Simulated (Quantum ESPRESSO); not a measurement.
CdTe, 2 atoms in the cell. It takes space group F-43m (No. 216, cubic). The conventional cell has a = 6.410 Å, b = 6.410 Å, c = 6.410 Å, α = 90.00°, β = 90.00°, γ = 90.00°. Te (site symmetry -43m) is surrounded by 4 Cd at 2.78 Å. Around Cd (site symmetry -43m) lie 4 Te at 2.78 Å. 

- Program: Quantum ESPRESSO 7.5
- Task: single point
- Functional: AM05
- Potentials or basis: PseudoDojo 0.4 FR PBE stringent
- Cutoff: 1878 eV
- Density cutoff: 7510 eV
- k mesh: 5 × 5 × 5
- Occupations: fixed
- Spin: spin-orbit coupling, no magnetisation
- Mixing beta: 0.5
- Most SCF iterations: 120
- SCF threshold: 4e-10 Ry

Potentials or basis: PseudoDojo 0.4 FR PBE stringent.

Command:

```bash
$ OMP_NUM_THREADS=1 python run.py
```

Hardware: 1 thread of Arm Neoverse V2, on a shared host.

Task: Estimate the wall time of this run.

Result: Run time: 9.9 min on 1 thread of Arm Neoverse V2, with other jobs on the host, peak memory 0.79 GiB. Counts: scf iterations 9, k pools 1, bands 62, k points 19, g dense 97349.
